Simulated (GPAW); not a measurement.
Wanted: an ASE script for a GPAW 26.7.0 run.

* Task: relaxation of cell and atoms
* Functional: MS2
* Potentials or basis: GPAW PAW data sets (gpaw-data 1.2.1)
* Cutoff: 600 eV
* Basis: pw
* k mesh: 5 × 5 × 3
* Occupations: fermi-dirac, width 0.05 eV
* Spin: no spin polarisation
* Target pressure: 5 GPa
* Maxiter: 150
* Optimizer: BFGS
* Fmax: 0.01 eV/Å
* Max steps: 100
* Target pressure: 5 GPa
* Convergence: density=1e-06 energy=1e-06 eigenstates=1e-10

The structure of CdSe (Cadmoselite) lies in CdSe.xyz:

```xyz
4
Lattice="4.3000000000 0.0000000000 0.0000000000 -2.1500000000 3.7239092363 0.0000000000 0.0000000000 0.0000000000 7.0200000000" Properties=species:S:1:pos:R:3 pbc="T T T"
Cd     2.1500000002      1.2413030786      3.5100000000
Cd    -0.0000000002      2.4826061577      0.0000000000
Se     2.1500000002      1.2413030786      6.2127000000
Se    -0.0000000002      2.4826061577      2.7027000000
```

One way to write it, as run:

run.py

```python
from ase.filters import FrechetCellFilter
from ase.io import read, write
from ase.optimize import BFGS
from ase.units import GPa
from gpaw import GPAW, PW

atoms = read('CdSe.xyz')

calc = GPAW(mode=PW(600),
            xc='MGGA_X_MS2+GGA_C_REGTPSS',
            kpts={'size': (5, 5, 3), 'gamma': True},
            occupations={'name': 'fermi-dirac', 'width': 0.05},
            nbands=31,
            convergence={'density': 1e-06, 'energy': 1e-06, 'eigenstates': 1e-10},
            maxiter=150,
            txt='gpaw.txt')
atoms.calc = calc
opt = BFGS(FrechetCellFilter(atoms, scalar_pressure=5 * GPa), trajectory='relax.traj', logfile='-')
done = opt.run(fmax=0.01, steps=100)
calc.write('gs.gpw')
write('result.traj', atoms)
print('Converged:', done)
print('Cell:', atoms.cell.cellpar().round(4))
print('Volume:', round(atoms.get_volume(), 4))
print(atoms.get_scaled_positions().round(5))
```

Potentials or basis: GPAW PAW data sets (gpaw-data 1.2.1), pw.

Launch:

```console
$ OMP_NUM_THREADS=1 python run.py
```

Results of the run:

```json
{
 "Relaxed volume": "26.33 Å³/atom",
 "Relaxed cell": "a = 4.207 Å, b = 4.207 Å, c = 6.872 Å, α = 90.00°, β = 90.00°, γ = 120.00°",
 "Space group after relaxing (to 0.05 Å)": "P6_3mc (No. 186)",
 "Energy change on relaxing (the enthalpy is what falls)": "+26.4 meV/atom",
 "Ionic steps": "14",
 "Pressure after relaxing": "5.0 GPa",
 "Band gap on the k mesh": "1.13 eV, direct"
}
```

Caveat: the real-space grid changes only in steps as the cell moves; the PAW data sets were made with another functional, which shifts forces and pressure a little.

Run time: 27 min on 1 thread of Arm Neoverse V1, on a shared host, peak memory 2 GiB.
